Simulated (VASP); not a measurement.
**MgCl2: single point with PBEsol**

The system is MgCl2.

```
Mg Cl
1.0
     3.60409    0.00000    0.00000
     0.00000    3.60409    0.00000
     0.00000    0.00000    6.74701
Mg Cl
1 2
Cartesian
  1.8020 1.8020 0.0000
  0.0000 1.8020 1.5854
  1.8020 0.0000 5.1616
```

The cell comes from a database or a generator and needn't be the stable form of this composition.

```
Program             : VASP 6.6.1
Task                : single point
Functional          : PBEsol
Potentials or basis : VASP PAW PBE potentials, release 64 (Mg, Cl)
Cutoff              : 520 eV
k mesh              : 6 × 6 × 6
Occupations         : gaussian, width 0.05 eV
Spin                : no spin polarisation
```

```
Pressure               : -1.4 GPa
Largest force          : 0.749 eV/Å
Band gap on the k mesh : 4.38 eV, indirect (least direct gap 4.57 eV)
```

Forces on the atoms (eV/Å):
```
Mg   0.000  0.000  0.000
Cl   0.000  0.000 -0.749
Cl   0.000  0.000  0.749
```

Stress tensor (GPa, compression positive):
```
 0.13  0.00  0.00
 0.00  0.13  0.00
 0.00  0.00 -4.45
```

Levels at points of the mesh, in eV from the valence-band top:
| k point | band 4 | band 5 | band 6 | band 7 | band 8 | band 9 | band 10 | band 11 | band 12 | band 13 |
| --- | --- | --- | --- | --- | --- | --- | --- | --- | --- | --- |
| (0.00, 0.00, 0.00) | -1.04 | -1.01 | -1.01 | -0.20 | -0.20 | 4.38 | 6.12 | 8.72 | 9.99 | 10.65 |
| (0.50, 0.00, 0.00) | -2.19 | -1.58 | -1.39 | -0.81 | 0.00 | 6.72 | 6.97 | 8.46 | 9.54 | 9.95 |
| (0.50, 0.50, 0.00) | -2.22 | -1.77 | -1.38 | -1.38 | -1.13 | 5.90 | 5.90 | 7.33 | 7.96 | 12.55 |
| (0.00, 0.00, 0.50) | -1.50 | -1.00 | -1.00 | -0.22 | -0.22 | 5.17 | 6.12 | 8.80 | 8.85 | 10.33 |
| (0.50, 0.00, 0.50) | -2.36 | -1.42 | -1.13 | -0.81 | 0.00 | 6.19 | 6.52 | 8.56 | 10.04 | 10.36 |
| (0.50, 0.50, 0.50) | -2.31 | -1.67 | -1.40 | -1.40 | -1.25 | 6.20 | 6.20 | 7.85 | 8.45 | 10.54 |

Run time: 35 s on 1 thread of Intel(R) Xeon(R) Platinum 8488C (Sapphire Rapids), on a shared host, peak memory 0.21 GiB.

Caveat: the PAW data sets were made with another functional, which shifts forces and pressure a little; this functional lacks dispersion, which binds the layers, so the pressure and a relaxed spacing across them are unreliable. A k mesh can miss the band edges.
